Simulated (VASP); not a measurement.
SnGe3 under changes of volume

One of the cells (21.609 Å³/atom); the others are scaled copies at fixed shape and fractional positions:

```xyz
4
Lattice="-2.1965 2.1965 4.4791 2.1965 -2.1965 4.4791 2.1965 2.1965 -4.4791" Properties=species:S:1:pos:R:3 pbc="T T T"
Sn    0.0000    0.0000    0.0000
Ge    0.0000    0.0000    4.4791
Ge    2.1965    0.0000    2.2396
Ge    0.0000    2.1965    2.2396
```

The cell comes from a database or a generator and needn't be the stable form of this composition.

| Property | Result |
| --- | --- |
| Program | VASP 6.6.1 |
| Functional | PBE |
| Potentials or basis | VASP PAW PBE potentials, release 64 (Sn_d, Ge_d) |
| Cutoff | 520 eV |
| k mesh | 9 × 9 × 9 |
| Occupations | fermi-dirac, width 0.05 eV |
| Spin | no spin polarisation |

```csv
volume (Å³/atom),energy over the lowest point (meV/atom),pressure (GPa)
19.914,?,?
20.338,15.98,4.1
20.762,7.03,2.6
21.609,0.00,0.1
22.033,1.07,-1.0
22.457,4.77,-1.9
```

**Question.** What does the run at 19.914 Å³/atom give?

**Answer.** Energy over the lowest point 29.20 meV/atom; pressure 5.8 GPa.

Worked out: A Birch-Murnaghan fit of order 3 (a polynomial in V^(-2/3)) to the other rows has its minimum at 21.66 Å³/atom with B0 = V·E''(V) = 56 GPa and B' = 5.2 at fixed shape and positions, which overstates the stiffness. It gives 29.18 meV/atom at 19.914 Å³/atom, against the run's 29.20, and -dE/dV = 5.9 GPa, against 5.8.

Energies are extrapolated to zero smearing.

Cost: 6 timed runs behind this (PBE equation of state; inputs of 4 atoms) took 2.9 to 4 min of wall time each (median 3.4 min), on one MPI rank of Intel Xeon Platinum 8488C (Sapphire Rapids). Launch command: `mpirun -np 1 vasp_std > vasp.out`. The hosts were shared with other jobs, which can slow a run.
